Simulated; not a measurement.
# K2ZrF6: the band gap up the ladder of functionals

An exercise on one series of results from a longer session: the logs are not shown, and one member is left open.

Code: an electronic-structure code. PAW datasets, plane waves. Computed at 0 K without zero-point motion; spin polarisation is off.

### The cell

The cell was relaxed beforehand with r2SCAN.

Space group C2/c (No. 15), monoclinic; conventional cell a = 6.552 Å, b = 11.375 Å, c = 6.934 Å, β = 91.0°, 14.35 Å³ an atom. Around K lie 9 F at 2.68–2.95 Å; around Zr lie 8 F at 2.05–2.20 Å; around F lie 2 Zr at 2.15–2.20 Å and 1 F at 2.41 Å and 2 K at 2.79–2.95 Å; around F lie 1 Zr at 2.09 Å and 4 K at 2.68–2.78 Å; around F lie 1 Zr at 2.05 Å and 3 K at 2.68–2.80 Å.

Coordinates:

```
K Zr F
1.0
     3.27600   -5.68768   -0.01266
     3.27600    5.68768   -0.01266
    -0.09167    0.00000    6.93379
K Zr F
4 2 12
Cartesian
  3.3820 1.7843 3.4742
  3.0325 1.7843 6.9011
  3.0783 -1.7843 3.4342
  3.4278 -1.7843 0.0074
  3.2072 5.1503 5.1877
  3.2531 -5.1503 1.7208
  3.0192 4.5545 0.3039
  3.4869 4.5545 3.1377
  3.4411 -4.5545 6.6046
  2.9734 -4.5545 3.7708
  4.4557 3.4901 5.3857
  1.9588 3.4901 4.9896
  1.8875 -0.1680 1.4859
  4.6187 -0.1680 1.9556
  4.5728 0.1680 5.4225
  1.8417 0.1680 4.9528
  4.5016 -3.4901 1.9189
  2.0046 -3.4901 1.5227
```

Set-up of the first run:

The input, input.yaml:

```yaml
crystal:
  lattice:
    - [3.2760029744, -5.6876770728, -0.0126604342]
    - [3.2760029744, 5.6876770728, -0.0126604342]
    - [-0.0916723958, 0.0, 6.9337883363]
  atoms:
    - { symbol: K, position: [0.3663520317, 0.6800736403, 0.5029712751] }
    - { symbol: K, position: [0.3199263597, 0.6336479683, 0.9970287249] }
    - { symbol: K, position: [0.6336479683, 0.3199263597, 0.4970287249] }
    - { symbol: K, position: [0.6800736403, 0.3663520317, 0.0029712751] }
    - { symbol: Zr, position: [0.0472400324, 0.9527599676, 0.75] }
    - { symbol: Zr, position: [0.9527599676, 0.0472400324, 0.25] }
    - { symbol: F, position: [0.0610645196, 0.8618286347, 0.0455107192] }
    - { symbol: F, position: [0.1381713653, 0.9389354804, 0.4544892808] }
    - { symbol: F, position: [0.9389354804, 0.1381713653, 0.9544892808] }
    - { symbol: F, position: [0.8618286347, 0.0610645196, 0.5455107192] }
    - { symbol: F, position: [0.3841482816, 0.9977744205, 0.7792624068] }
    - { symbol: F, position: [0.0022255795, 0.6158517184, 0.7207375932] }
    - { symbol: F, position: [0.305863684, 0.2763189976, 0.2153671261] }
    - { symbol: F, position: [0.7236810024, 0.694136316, 0.2846328739] }
    - { symbol: F, position: [0.694136316, 0.7236810024, 0.7846328739] }
    - { symbol: F, position: [0.2763189976, 0.305863684, 0.7153671261] }
    - { symbol: F, position: [0.9977744205, 0.3841482816, 0.2792624068] }
    - { symbol: F, position: [0.6158517184, 0.0022255795, 0.2207375932] }
kpoints:
  mp_grid: { grid: [4, 4, 4] }
  band_path:
    path:
      - [[0.0, 0.0, 0.0], [-0.5, 0.5, -7.341929602022e-18], [-0.5, 0.5, 0.5], [1.04053071513e-19, 6.973243059525e-20, 0.5], [0.0, 0.0, 0.0]]
      - [[-0.5, 2.734501429066e-17, 0.5], [0.0, 0.0, 0.0], [-0.5, 8.584587730343e-18, 2.26312686587e-17]]
    npoints: 10
hamiltonian:
  xc: pbe
scf:
  occupations: { method: fermi_dirac, width: 0.02 }
  n_extra_bands: 8
output:
  forces: true
  stress: true
  eigenvalues: true
```

Among the steps run: PBE band path; r2SCAN at the same geometry; HSE06 at the same geometry; PBE+SOC; PBE0.

One of the session's tables, all rows but one given; the rest of the session is left out.

| level | gap (eV) |
| --- | --- |
| PBE | 5.83 |
| r2SCAN | ? |
| HSE06 | 8.00 |
| PBE+SOC | 5.83 |
| PBE0 | 8.79 |

Q: Estimate the row for r2SCAN from the others.

The run gave: gap (eV): 6.42. In the column «gap (eV)» it lies between PBE+SOC (5.83) and HSE06 (8.00).

Meshes: PBE 4×4×4, r2SCAN 4×4×4, HSE06 4×4×2, PBE+SOC 4×4×4, PBE0 4×4×2

The gap runs from 5.83 eV (PBE+SOC) to 8.79 eV (PBE0). Against HSE06, PBE is short by 2.17 eV, at 73 % of it, and r2SCAN 80 %. PBE0 lies 0.79 eV above HSE06, which differs from it by screening the long-range exchange.

Limits of these values: Warnings in the runs' records: stress scf threshold loose, stress exchange threshold loose.

Cost: 5 timed runs behind this (inputs of 18 atoms) took 3.7 to 47 s of wall time each (median 4.4 s), on one NVIDIA H100 GPU, with 4 threads of AMD EPYC 7R13 (Zen 3). Of these: r2SCAN single point, 3.8 s; PBE band structure, 4.4 s; HSE06 single point, 43 s; PBE0 single point, 47 s. This isn't a like-for-like benchmark. The hosts were shared, so the times are rough. The program was a development build.
